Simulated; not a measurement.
# ZrO$_{2}$ (Fm-3m), random displacements

Theory: DFT PBEsol, scalar-relativistic, plane waves, PAW. Cutoff 420 eV, Γ-centred 6×6×6 k-points, Gaussian smearing of 0.05 eV. No spin polarisation. Energies are free energies at this smearing, counted from the undisturbed cell; pressure is positive in compression.

The starting cell (relaxed at this level; this fluorite-type form isn't the usual structure):

```xyz
12
Lattice="5.0643 0.0000 0.0000 0.0000 -5.0643 0.0000 0.0000 0.0000 -5.0643" Properties=species:S:1:pos:R:3 pbc="T T T"
Zr    0.0000    0.0000    0.0000
Zr    2.5321   -2.5321    0.0000
Zr    2.5321    0.0000   -2.5321
Zr    0.0000   -2.5321   -2.5321
O     1.2661   -1.2661   -1.2661
O     3.7982   -3.7982   -1.2661
O     3.7982   -1.2661   -3.7982
O     1.2661   -3.7982   -3.7982
O     3.7982   -3.7982   -3.7982
O     1.2661   -1.2661   -3.7982
O     1.2661   -3.7982   -1.2661
O     3.7982   -1.2661   -1.2661
```

The atoms are displaced (Å, in the unstrained cell):

| atom | ux | uy | uz |
| --- | --- | --- | --- |
| Zr1 | 0.253 | -0.139 | -0.107 |
| Zr2 | -0.252 | -0.116 | 0.327 |
| Zr3 | -0.015 | -0.025 | 0.190 |
| Zr4 | 0.225 | 0.001 | 0.042 |
| O5 | -0.271 | 0.039 | 0.103 |
| O6 | -0.121 | 0.213 | -0.341 |
| O7 | -0.014 | -0.151 | 0.025 |
| O8 | -0.125 | -0.035 | -0.142 |
| O9 | 0.299 | 0.010 | -0.095 |
| O10 | 0.082 | 0.078 | -0.010 |
| O11 | -0.240 | 0.153 | 0.007 |
| O12 | 0.178 | -0.028 | 0.001 |

The cell is not strained.

(1) What are the energy change, the stress and the forces?

## Answers

(1) ΔE = 704.7 meV/atom; stress (xx, yy, zz, yz, xz, xy; compression positive) (18.91, 28.89, 29.79, 7.87, -7.37, -3.59) GPa; gap on the mesh 1.28 eV.
| atom | Fx (eV/Å) | Fy | Fz |
| --- | --- | --- | --- |
| Zr1 | -10.74 | 6.07 | 7.24 |
| Zr2 | 9.10 | 1.57 | -4.13 |
| Zr3 | 5.69 | 0.05 | -1.11 |
| Zr4 | -8.43 | 1.23 | -3.89 |
| O5 | 10.19 | -4.83 | -6.21 |
| O6 | -2.53 | -2.06 | 1.27 |
| O7 | -0.74 | 1.28 | 0.47 |
| O8 | 2.34 | -1.05 | 3.91 |
| O9 | -4.07 | -0.75 | -1.15 |
| O10 | -0.56 | -0.05 | 2.07 |
| O11 | 3.70 | -3.59 | 1.90 |
| O12 | -3.95 | 2.13 | -0.36 |

Run times: of two timed runs behind this (PBEsol single point; inputs of 12 atoms), the shorter took 9.3 s of wall time and the longer 1.8 min, on one thread (processor not recorded). The program was a development build.
